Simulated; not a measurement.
Here is a calculation.

Contents of input:

```
crystal:
  lattice:
    - [-1.9008, 1.9008, 3.3893]
    - [1.9008, -1.9008, 3.3893]
    - [1.9008, 1.9008, -3.3893]
  atoms:
    - { symbol: Ba, position: [0.0, 0.0, 0.0] }
    - { symbol: O, position: [0.6093, 0.6093, 0.0] }
    - { symbol: O, position: [0.3907, 0.3907, 0.0] }
hamiltonian:
  xc: { exchange: pbe, correlation: pbe, exx: { coeff: 0.25, omega: 0.3 } }
  pseudopotentials: { kind: paw }
kpoints:
  mp_grid: { grid: [5, 5, 5] }
  band_path:
    path:
      - [[0.0, 0.0, 0.0], [0.0, 0.0, 0.5], [-0.1572616499, 0.1572616499, 0.5], [-0.3286308249, 0.3286308249, 0.3286308249], [0.0, 0.0, 0.0], [0.5, 0.5, -0.5], [0.3286308249, 0.6713691751, -0.3286308249], [0.0, 0.5, 0.0], [0.25, 0.25, 0.25], [0.5, 0.5, -0.1572616499], [0.5, 0.5, -0.5]]
      - [[0.0, 0.0, 0.5], [0.25, 0.25, 0.25]]
    npoints: 4
scf:
  occupations: { method: fermi_dirac, width: 0.05 }
  n_extra_bands: 7
output:
  forces: true
  stress: true
  eigenvalues: true
  fatbands: false
  write_density: true
  write_potential: true
  elf: true
  volumetric_format: npy
```

**Question.** Predict the band gap on the k mesh.

**Answer.** 3.71 eV, indirect (least direct gap 3.74 eV).

**Question.** Estimate the pressure.

**Answer.** 0.3 GPa.

**Question.** Estimate the band gap along the path.

**Answer.** 3.55 eV, direct.

Stress tensor (GPa, compression positive):
```
 0.77  0.00  0.00
 0.00  0.77  0.00
 0.00  0.00 -0.78
```

Caveat: the k mesh is coarse (spacing up to 0.47 Å⁻¹), so the values aren't converged, least of all with exact exchange; the k mesh misses the band edges, so the gap on the mesh is wider than the one along the path; the pressure holds a Pulay correction of +0.4 GPa for the finite cutoff; spin-orbit coupling is left out, which moves the levels of the heavy elements; the PAW data sets come from PBE, with cores solved anew for the run's functional, which leaves a small shift of forces and pressure; the thresholds are loose for stress.

Cost: the HSE03 band structure behind this (3 atoms in its input) took 55 s of wall time on one NVIDIA H100 GPU, with 2 threads of AMD EPYC 7R13 (Zen 3). The host was shared, and the program was a development build.
